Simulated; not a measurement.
The system is AlRh.

```xyz
2
Lattice="2.9773 0.0000 0.0000 0.0000 2.9773 0.0000 0.0000 0.0000 2.9773" Properties=species:S:1:pos:R:3 pbc="T T T"
Rh    1.4887    1.4887    1.4887
Al    0.0000    0.0000    0.0000
```

The cell comes from a database or a generator and needn't be the stable form of this composition.

Base run:

```yaml
Program: an electronic-structure code
Functional: LDA
Potentials_or_basis: built-in PAW
Cutoff: "420 eV (not typed: the program's choice for these potentials)"
k_mesh: 9 × 9 × 9
Occupations: fermi-dirac, width 0.05 eV
Spin: no spin polarisation
```

Its results: band gap on the k mesh none (metal or under the smearing width); pressure -6.2 GPa.

Question: After a change of settings the same cell gave: band gap on the k mesh none (metal or under the smearing width); pressure 11.6 GPa. Which change was it?
A. functional from LDA to PBE
B. functional from LDA to BLYP
C. functional from LDA to revPBE
D. functional from LDA to PBEsol

Answer: B.

BLYP binds less tightly than LDA, so the same cell stands under more pressure.

Caveats: the PAW data sets come from PBE, with cores solved anew for the run's functional, which leaves a small shift of forces and pressure.

Run times: 7 timed runs behind this (inputs of 2 atoms) took 0.85 to 2 s of wall time each (median 0.95 s), on 2 threads of Arm Neoverse V2. For example: PBE band structure, 0.85 s; LDA band structure, 0.88 s; revPBE band structure, 0.95 s; PBEsol band structure, 0.96 s. Each time covers all that its run computed. The hosts were shared with other jobs. The program was a development build.
